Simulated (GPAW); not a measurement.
Wanted: an ASE script for a GPAW 26.7.0 run.

- Task: relaxation of cell and atoms
- Functional: PBEsol
- Dispersion: D3(BJ)
- Potentials or basis: PAW data sets generated in the run's folder for this functional
- Cutoff: 800 eV
- Basis: pw
- k mesh: 6 × 6 × 5
- Occupations: fermi-dirac, width 0.05 eV
- Spin: no spin polarisation
- Maxiter: 150
- Optimizer: BFGS
- Fmax: 0.02 eV/Å
- Max steps: 60
- Convergence: density=1e-05 forces=0.0001

Crystal: ZrTiN2.

```xyz
4
Lattice="3.1587 0.0000 0.0000 0.0000 3.1587 0.0000 0.0000 0.0000 4.4597" Properties=species:S:1:pos:R:3 pbc="T T T"
Zr    0.0000    0.0000    0.0000
Ti    1.5794    1.5794    2.2298
N     1.5794    1.5794    0.0000
N     0.0000    0.0000    2.2298
```

The cell comes from a database or a generator and needn't be the stable form of this composition.

One way to write it, as run:

run.py

```python
from ase import Atoms
from ase.calculators.mixing import SumCalculator
from ase.filters import FrechetCellFilter
from ase.io import write
from ase.optimize import BFGS
from dftd3.ase import DFTD3
from gpaw import GPAW, PW, setup_paths

setup_paths.insert(0, '.')

atoms = Atoms(['Zr', 'Ti', 'N', 'N'],
              cell=[[3.158743, 0.0, 0.0],
                    [0.0, 3.158743, 0.0],
                    [0.0, 0.0, 4.459663]],
              scaled_positions=[[0.0, 0.0, 0.0],
                                [0.5, 0.5, 0.5],
                                [0.5, 0.5, 0.0],
                                [0.0, 0.0, 0.5]],
              pbc=True)

calc = GPAW(mode=PW(800),
            xc='PBEsol',
            kpts={'size': (6, 6, 5), 'gamma': True},
            occupations={'name': 'fermi-dirac', 'width': 0.05},
            nbands=33,
            convergence={'density': 1e-05, 'forces': 0.0001},
            maxiter=150,
            txt='gpaw.txt')
atoms.calc = SumCalculator([calc, DFTD3(method='pbesol', damping='d3bj')])
opt = BFGS(FrechetCellFilter(atoms), trajectory='relax.traj', logfile='-')
done = opt.run(fmax=0.02, steps=60)
calc.write('gs.gpw')
write('result.traj', atoms)
print('Converged:', done)
print('Cell:', atoms.cell.cellpar().round(4))
print('Volume:', round(atoms.get_volume(), 4))
print(atoms.get_scaled_positions().round(5))
```

Potentials or basis: PAW data sets generated in the run's folder for this functional, pw.

The run is started by

```console
$ gpaw-setup -f PBEsol N Ti Zr
$ OMP_NUM_THREADS=1 python run.py
```

It gave:

The relaxed volume is 10.40 Å³/atom. The relaxed cell is a = 3.097 Å, b = 3.097 Å, c = 4.337 Å, α = 90.00°, β = 90.00°, γ = 90.00°, the space group after relaxing (to 0.05 Å) is P4/mmm (No. 123) and the energy gained by relaxing is 38.8 meV/atom. The ionic steps are 6, the pressure after relaxing is 0.0 GPa and the band gap on the k mesh is none (metal or under the smearing width). The dispersion energy per atom is -0.435 eV.

Caveat: the real-space grid changes only in steps as the cell moves; pairwise dispersion overbinds metals, which lowers pressure and volume.

Run time: 3.4 min on 1 thread of Intel(R) Xeon(R) Platinum 8488C (Sapphire Rapids), with other jobs on the host, peak memory 0.32 GiB.
